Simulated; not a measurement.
Crystal: GdAl2.

```
Gd Al
1.0
     0.00000    3.94219    3.94219
     3.94219    0.00000    3.94219
     3.94219    3.94219    0.00000
Gd Al
2 4
Direct
  0.25000 0.25000 0.25000
  0.00000 0.00000 0.00000
  0.62500 0.62500 0.12500
  0.62500 0.12500 0.62500
  0.12500 0.62500 0.62500
  0.62500 0.62500 0.62500
```

The cell comes from a database or a generator and needn't be the stable form of this composition.

| Property | Result |
| --- | --- |
| Program | unnamed code |
| Task | relaxation of cell and atoms |
| Functional | PBEsol |
| Potentials or basis | built-in PAW |
| Cutoff | 420 eV (not typed: the program's choice for these potentials) |
| k mesh | 6 × 6 × 6 |
| Occupations | fermi-dirac, width 0.05 eV |
| Spin | collinear spin, ferromagnetic start |
| Starting moments | [7.0, 7.0, 0.0, 0.0, 0.0, 0.0] μB |

At the start: volume 20.42 Å³/atom.

Problem. How do energy, volume and symmetry change on relaxing?

Solution. It ends after 4 steps and the volume is 20.01 Å³/atom (-2.0 %); space group Fd-3m (No. 227, to 0.05 Å); moment 14.69 μB per cell.

Step by step:
```csv
step,energy change (eV),largest force (eV/Å),volume (Å³)
1,0.0000,0.0000,122.53
2,-0.0100,0.0000,118.64
3,-0.0136,0.0000,120.06
4,-0.0129,0.0000,120.06
```

Final structure:
```yaml
crystal:
  lattice:
    - [0.00000, 3.91556, 3.91556]
    - [3.91556, 0.00000, 3.91556]
    - [3.91556, 3.91556, 0.00000]
  atoms:
    - { symbol: Gd, position: [0.25000, 0.25000, 0.25000] }
    - { symbol: Gd, position: [0.00000, 0.00000, 0.00000] }
    - { symbol: Al, position: [0.62500, 0.62500, 0.12500] }
    - { symbol: Al, position: [0.62500, 0.12500, 0.62500] }
    - { symbol: Al, position: [0.12500, 0.62500, 0.62500] }
    - { symbol: Al, position: [0.62500, 0.62500, 0.62500] }
```

Caveat: the plane-wave basis is chosen anew once the cell has moved, so the energies of steps on either side of that aren't comparable; without U or exact exchange the f levels are misplaced, which can shift volumes; the PAW data sets come from PBE, with cores solved anew for the run's functional, which leaves a small shift of forces and pressure.

The PBEsol cell relaxation behind this (6 atoms in its input) took 20 s on 2 threads of Arm Neoverse V2, with a peak memory of 0.48 GiB. Launch command: `dft run input.yaml --threads 2 --pin off --max-ram 5632MiB --backend cpu --events-out ev --progress --plain --runs-dir out`. The host was shared, so the time is rough. The program was a development build.
